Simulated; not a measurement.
BaZn:

```xyz
2
Lattice="4.0785 0.0000 0.0000 0.0000 4.0785 0.0000 0.0000 0.0000 4.0785" Properties=species:S:1:pos:R:3 pbc="T T T"
Ba    0.0000    0.0000    0.0000
Zn    2.0393    2.0393    2.0393
```

The cell comes from a database or a generator and needn't be the stable form of this composition.

- Program: an electronic-structure code
- Task: relaxation of cell and atoms
- Functional: PBEsol
- Potentials or basis: all-electron LAPW, scalar-relativistic
- Basis error allowed: 0.001 eV/atom
- k mesh: 7 × 7 × 7
- Occupations: methfessel-paxton, width 0.2 eV
- Spin: no spin polarisation

At the start: volume 33.92 Å³/atom.

**Question.** How do energy, volume and symmetry change on relaxing?

**Answer.** Over 5 steps the energy falls by 9.0 meV/atom and the volume is 31.89 Å³/atom (-6.0 %); space group Pm-3m (No. 221, to 0.05 Å).

The path:
| step | energy change (eV) | largest force (eV/Å) | volume (Å³) |
| --- | --- | --- | --- |
| 1 | 0.0000 | 0.0000 | 67.84 |
| 2 | -0.0143 | 0.0000 | 65.56 |
| 3 | -0.0180 | 0.0000 | 63.60 |
| 4 | -0.0180 | 0.0000 | 63.78 |
| 5 | -0.0180 | 0.0000 | 63.78 |

Final structure:
```
Ba Zn
1.0
     3.99548    0.00000    0.00000
     0.00000    3.99548    0.00000
     0.00000    0.00000    3.99548
Ba Zn
1 1
Direct
  0.00000 0.00000 0.00000
  0.50000 0.50000 0.50000
```

Cost: the PBEsol cell relaxation behind this (2 atoms in its input) took 18 s (wall time) on one thread of Arm Neoverse V1, with a peak memory of 0.27 GiB. The command was `dft run input.yaml --threads 1 --pin off --max-ram 3072MiB --backend cpu --events-out ev --progress --plain --runs-dir out`. The host was shared, so the time is rough. The program was a development build.
